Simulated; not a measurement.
# LiCu2P2: the effect of Hubbard term

The system is LiCu2P2.

```
CELL_PARAMETERS angstrom
-1.94350 1.94350 4.77500
1.94350 -1.94350 4.77500
1.94350 1.94350 -4.77500
ATOMIC_POSITIONS crystal
Cu 0.25000 0.75000 0.50000
Cu 0.75000 0.25000 0.50000
P 0.61200 0.61200 0.00000
P 0.38800 0.38800 0.00000
Li 0.00000 0.00000 0.00000
```

Alike in all runs:

```yaml
Program: an electronic-structure code
Task: band structure
Functional: r2SCAN
Potentials_or_basis: built-in PAW
Cutoff: 500 eV
Density_cutoff: 2000 eV
k_mesh: 10 × 10 × 10
Occupations: fermi-dirac, width 0.05 eV
Spin: no spin polarisation
Path: "[[\"G\", \"X\", \"Y\", \"S\", \"G\", \"Z\", \"S1\", \"N\", \"P\", \"Y1\", \"Z\"], [\"X\", \"P\"]]"
Points_for_each_segment_of_the_path: 14
Hubbard_projectors: ortho-atomic (the default)
Double_counting: fll (the default)
```

Q: One run gave: pressure -1.5 GPa; largest force 0.07 eV/Å. Which Hubbard term did it use?
A. Cu d U = 8 eV
B. Cu d U = 2 eV
C. none
D. Cu d U = 3 eV
E. Cu d U = 1 eV

A: B.

```tsv
Hubbard term	pressure (GPa)	largest force (eV/Å)
none	-2.1	0.29
Cu d U = 1 eV	-1.8	0.18
Cu d U = 2 eV	-1.5	0.07
Cu d U = 3 eV	-1.2	0.04
Cu d U = 4 eV	-0.9	0.14
Cu d U = 5 eV	-0.5	0.24
Cu d U = 6 eV	-0.1	0.34
Cu d U = 8 eV	0.6	0.52
```

Caveats: the PAW data sets come from PBE, with cores solved anew for the run's functional, which leaves a small shift of forces and pressure; U without spin polarisation on a metal has little footing (some runs); the U is typed as a test and isn't derived for this compound (some runs).

Not every run made on this cell is shown here.

Wall-clock times with 5 atoms in the input: r2SCAN+U band structure (7 runs), 15 to 23 s each; r2SCAN band structure, 18 s. They ran on 2 threads of Intel Xeon 6975P-C (Granite Rapids). Launch command: `dft run input.yaml --threads 2 --pin off --max-ram 5632MiB --backend cpu --events-out ev --progress --plain --runs-dir out`. The times give a sense of scale, and aren't a controlled comparison. The hosts were shared, and the program was a development build.
